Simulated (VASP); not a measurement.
GaFe:

```
Ga Fe
1.0
     2.74813    0.00000    0.00000
    -1.37407    2.37995    0.00000
     0.00000    0.00000    4.03078
Ga Fe
1 1
Direct
  0.00575 0.98048 0.51926
  0.66092 0.35285 0.98074
```

The cell comes from a database or a generator and needn't be the stable form of this composition.

The cell isn't the ideal one: all Fe atoms moved 0.2 Å in one direction.

| Property | Result |
| --- | --- |
| Program | VASP 6.6.1 |
| Task | relaxation of cell and atoms |
| Functional | PBE |
| Potentials or basis | VASP PAW PBE potentials, release 64 (Ga_d, Fe) |
| Cutoff | 600 eV |
| k mesh | 11 × 11 × 7 |
| Occupations | methfessel-paxton, width 0.2 eV |
| Spin | collinear spin, ferromagnetic start |
| Starting moments | [0.0, 3.0] μB |

At the start: pressure 2.9 GPa; volume 13.18 Å³/atom.

Where does the relaxation end?

Over 10 steps the energy falls by 69.8 meV/atom and the volume is 13.24 Å³/atom (+0.4 %); space group Amm2 (No. 38, to 0.05 Å); moment 2.08 μB per cell.

The path:
| step | energy change (eV) | largest force (eV/Å) | pressure (GPa) | volume (Å³) |
| --- | --- | --- | --- | --- |
| 1 | 0.0000 | 1.6079 | 2.90 | 26.36 |
| 2 | -0.1222 | 0.1598 | -3.31 | 27.28 |
| 3 | -0.1226 | 0.1830 | -3.02 | 27.23 |
| 4 | -0.1334 | 0.1688 | 0.65 | 26.32 |
| 5 | -0.1335 | 0.1624 | 0.43 | 26.39 |
| 6 | -0.1367 | 0.1068 | 0.46 | 26.37 |
| 7 | -0.1389 | 0.0406 | 0.61 | 26.33 |
| 8 | -0.1394 | 0.0127 | -0.57 | 26.58 |
| 9 | -0.1395 | 0.0198 | -0.20 | 26.51 |
| 10 | -0.1396 | 0.0094 | -0.06 | 26.48 |

Final structure:
```cif
data_structure
_symmetry_space_group_name_H-M 'P 1'
_symmetry_Int_Tables_number 1
_cell_length_a 2.7142
_cell_length_b 2.7275
_cell_length_c 4.0539
_cell_angle_alpha 89.975
_cell_angle_beta 90.018
_cell_angle_gamma 118.094
_cell_volume 26.48
loop_
_atom_site_label
_atom_site_type_symbol
_atom_site_fract_x
_atom_site_fract_y
_atom_site_fract_z
_atom_site_occupancy
Ga1 Ga 0.00259 0.99616 0.49993 1
Fe1 Fe 0.66408 0.33717 0.00007 1
```

Timing: the PBE cell relaxation behind this (2 atoms in its input) took 28 min of wall time on one MPI rank of Intel Xeon Platinum 8259CL (Skylake/Cascade Lake). Command: `mpirun -np 1 vasp_std > vasp.out`. The host was shared, so the time is rough.
